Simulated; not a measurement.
Input and command of a calculation (plane waves; scalar-relativistic PAW potentials unless the input names others):

```yaml
crystal:
  lattice:
    - [4.0548105902, 0.0, 0.0]
    - [-2.0274052951, 3.5115689786, 0.0]
    - [0.0, 0.0, 6.2356194266]
  atoms:
    - { symbol: Ti, position: [0.0, 0.0, 0.0] }
    - { symbol: Ti, position: [0.0, 0.0, 0.5] }
    - { symbol: Sb, position: [0.3333333333, 0.6666666667, 0.25] }
    - { symbol: Sb, position: [0.6666666667, 0.3333333333, 0.75] }
basis:
  ecutwfc: 420
kpoints:
  mp_grid: { grid: [12, 12, 8] }
hamiltonian:
  xc: pbe
scf:
  occupations: { method: gaussian, width: 0.1 }
  max_iter: 1
output:
  forces: true
  eigenvalues: true
  stress: true
```

```bash
dft run input.yaml --threads 1 --pin off --max-ram 2560MiB --backend cpu --events-out ev --progress --plain --runs-dir out
```

Abridged log:
```
Basis set: ecut = 420 eV, 1725 PW (Γ), exchange–correlation on 60×60×90 points (8 copies of the dense FFT grid, shifted against one another)
Bands: 33, of which v1, the nominal top of the filled ones, is band 27 counted from 1 (26 counted from 0)
Symmetry: 24 space group operations
k-points: 95 of 1152
SCF iter   1: F=—  HF=-17970.193769 eV  |F-HF|=—  |Δ(HF+E_count)|=         —  Δρ=1.98e-3  dr2=2.92e-3  ethr=1.77e-3  ⟨swp⟩=4.7  Hψ=29079  notcnv=0
```

Question: Find the fault.

Answer: The fault is too few SCF iterations (scf.max_iter: not typed → 1, the first being the value of the sound run). Setting it back cures it. The log, from which this was withheld above, says: «Error: did not converge after 1 iterations: dr2 = 2.92e-3 (threshold 1.00e-7), under the density mixer `msr1`, which `scf.mixing.algorithm: auto` chose by the deck's other keys (type `scf.mixing.algorithm: msr1` to keep it); raise `scf.max_iter`, which need not help a stalled SCF, or adjust the mixing (`scf.mixing`) or, under a smearing, its width (`scf.occupations.width` …» The run stopped without converging. A reference run on usual settings, whose relaxation ended at this geometry, converged, and the end of its own relaxation has pressure 0.02 GPa, largest force 0.000 eV/Å, no gap on the mesh.

Time: 3.1 s on 1 thread of Intel(R) Xeon(R) 6975P-C (Granite Rapids), with other jobs on the host, peak memory 0.49 GiB.